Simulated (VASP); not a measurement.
The system is SnAs.

```xyz
2
Lattice="0.0000 2.8405 2.8405 2.8405 0.0000 2.8405 2.8405 2.8405 0.0000" Properties=species:S:1:pos:R:3 pbc="T T T"
Sn    0.0000    0.0000    0.0000
As    2.8405    2.8405    2.8405
```

| Quantity | Value |
| --- | --- |
| Program | VASP 6.6.1 |
| Task | relaxation of cell and atoms |
| Functional | PBE |
| Potentials or basis | VASP PAW PBE potentials, release 64 (Sn_d, As) |
| Cutoff | 520 eV |
| k mesh | 8 × 8 × 8 |
| Occupations | gaussian, width 0.1 eV |
| Spin | no spin polarisation |

At the start: pressure 4.9 GPa; volume 22.92 Å³/atom.

Question: Where does the relaxation end?

Answer: Over 3 steps the energy falls by 23.2 meV/atom and the volume is 24.52 Å³/atom (+7.0 %); space group Fm-3m (No. 225, to 0.05 Å).

The path:
```tsv
step	energy change (eV)	largest force (eV/Å)	pressure (GPa)	volume (Å³)
1	0.0000	0.0000	4.90	45.84
2	-0.0365	0.0000	-1.91	50.64
3	-0.0464	0.0000	-0.06	49.04
```

Final structure:
```
CELL_PARAMETERS angstrom
0.00000 2.90514 2.90514
2.90514 0.00000 2.90514
2.90514 2.90514 0.00000
ATOMIC_POSITIONS crystal
Sn 0.00000 0.00000 0.00000
As 0.50000 0.50000 0.50000
```

The PBE cell relaxation behind this (2 atoms in its input) needed 39 s of wall time on one MPI rank of Intel Xeon Platinum 8488C (Sapphire Rapids). The command was `mpirun -np 1 vasp_std > vasp.out`. The host was shared with other jobs, which can slow a run.
